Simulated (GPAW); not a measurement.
Set up this calculation in GPAW 26.7.0, as an ASE script.

```yaml
Task: relaxation of cell and atoms
Functional: PBEsol
Dispersion: D3(BJ)
Potentials_or_basis: PAW data sets generated in the run's folder for this functional
Cutoff: 600 eV
Basis: pw
k_mesh: 9 × 9 × 9
Occupations: fermi-dirac, width 0.05 eV
Spin: no spin polarisation
Maxiter: 150
Optimizer: BFGS
Fmax: 0.02 eV/Å
Max_steps: 60
Convergence: density=1e-05 forces=0.0001
```

Crystal: AlCu.

```
CELL_PARAMETERS angstrom
2.99751 0.00000 0.00000
0.00000 2.99751 0.00000
0.00000 0.00000 2.99751
ATOMIC_POSITIONS crystal
Cu 0.50000 0.50000 0.50000
Al 0.00000 0.00000 0.00000
```

The cell comes from a database or a generator and needn't be the stable form of this composition.

These files were run (other wordings do the same):

run.py

```python
from ase import Atoms
from ase.calculators.mixing import SumCalculator
from ase.filters import FrechetCellFilter
from ase.io import write
from ase.optimize import BFGS
from dftd3.ase import DFTD3
from gpaw import GPAW, PW, setup_paths

setup_paths.insert(0, '.')

atoms = Atoms(['Cu', 'Al'],
              cell=[[2.997509, 0.0, 0.0],
                    [0.0, 2.997509, 0.0],
                    [0.0, 0.0, 2.997509]],
              scaled_positions=[[0.5, 0.5, 0.5],
                                [0.0, 0.0, 0.0]],
              pbc=True)

calc = GPAW(mode=PW(600),
            xc='PBEsol',
            kpts={'size': (9, 9, 9), 'gamma': True},
            occupations={'name': 'fermi-dirac', 'width': 0.05},
            nbands=17,
            convergence={'density': 1e-05, 'forces': 0.0001},
            maxiter=150,
            txt='gpaw.txt')
atoms.calc = SumCalculator([calc, DFTD3(method='pbesol', damping='d3bj')])
opt = BFGS(FrechetCellFilter(atoms), trajectory='relax.traj', logfile='-')
done = opt.run(fmax=0.02, steps=60)
calc.write('gs.gpw')
write('result.traj', atoms)
print('Converged:', done)
print('Cell:', atoms.cell.cellpar().round(4))
print('Volume:', round(atoms.get_volume(), 4))
print(atoms.get_scaled_positions().round(5))
```

Potentials or basis: PAW data sets generated in the run's folder for this functional, pw.

Command:

```console
$ gpaw-setup -f PBEsol Al Cu
$ OMP_NUM_THREADS=1 python run.py
```

It gave:

| Item | Value |
| --- | --- |
| Relaxed volume | 12.49 Å³/atom |
| Relaxed cell | a = 2.923 Å, b = 2.923 Å, c = 2.923 Å, α = 90.00°, β = 90.00°, γ = 90.00° |
| Space group after relaxing (to 0.05 Å) | Pm-3m (No. 221) |
| Energy gained by relaxing | 29.0 meV/atom |
| Ionic steps | 4 |
| Pressure after relaxing | -0.1 GPa |
| Band gap on the k mesh | none (metal or under the smearing width) |
| Dispersion energy per atom | -0.456 eV |

Caveat: with this Cu data set, volumes or pressures lay over 1.5 % or 2 GPa off other programs in two to four cells of ten; the real-space grid changes only in steps as the cell moves; pairwise dispersion overbinds metals, which lowers pressure and volume.

Run time: 52 s on 1 thread of Arm Neoverse V1, on a shared host, peak memory 0.19 GiB.
